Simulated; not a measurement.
Crystal: MnAu.

```
CELL_PARAMETERS angstrom
3.18872 0.00000 0.00000
0.00000 3.18872 0.00000
0.00000 0.00000 3.30986
ATOMIC_POSITIONS crystal
Au 0.00000 0.00000 0.00000
Mn 0.50000 0.50000 0.50000
```

The cell comes from a database or a generator and needn't be the stable form of this composition.

```yaml
Program: an electronic-structure code
Task: relaxation of cell and atoms
Functional: PBEsol
Potentials_or_basis: all-electron LAPW, scalar-relativistic
Basis_error_allowed: 0.001 eV/atom
k_mesh: 8 × 8 × 8
Occupations: fermi-dirac, width 0.05 eV
Spin: collinear spin, ferromagnetic start
Starting_moments: "[0.0, 4.0] μB"
```

At the start: volume 16.83 Å³/atom.

**Question.** How do energy, volume and symmetry change on relaxing?

**Answer.** Over 8 steps the energy falls by 32.0 meV/atom and the volume is 15.63 Å³/atom (-7.1 %); space group Pm-3m (No. 221, to 0.05 Å); moment 3.92 μB per cell.

The path:
```tsv
step	energy change (eV)	largest force (eV/Å)	volume (Å³)
1	0.0000	0.0000	33.65
2	-0.0182	0.0000	29.58
3	-0.0619	0.0000	31.62
4	-0.0635	0.0000	31.34
5	-0.0636	0.0000	31.28
6	-0.0637	0.0000	31.26
7	-0.0639	0.0000	31.27
8	-0.0639	0.0000	31.27
```

Final structure:
```cif
data_structure
_symmetry_space_group_name_H-M 'P 1'
_symmetry_Int_Tables_number 1
_cell_length_a 3.1493
_cell_length_b 3.1493
_cell_length_c 3.1527
_cell_angle_alpha 90.000
_cell_angle_beta 90.000
_cell_angle_gamma 90.000
_cell_volume 31.27
loop_
_atom_site_label
_atom_site_type_symbol
_atom_site_fract_x
_atom_site_fract_y
_atom_site_fract_z
_atom_site_occupancy
Au1 Au 0.00000 0.00000 0.00000 1
Mn1 Mn 0.50000 0.50000 0.50000 1
```

Cost: the PBEsol cell relaxation behind this (2 atoms in its input) took 4.5 min on 2 threads of AMD EPYC 7R43 (Zen 3), with a peak memory of 0.73 GiB. Launch command: `dft run input.yaml --threads 2 --pin off --max-ram 6144MiB --backend cpu --events-out ev --progress --plain --runs-dir out`. The host was shared, and the program was a development build.
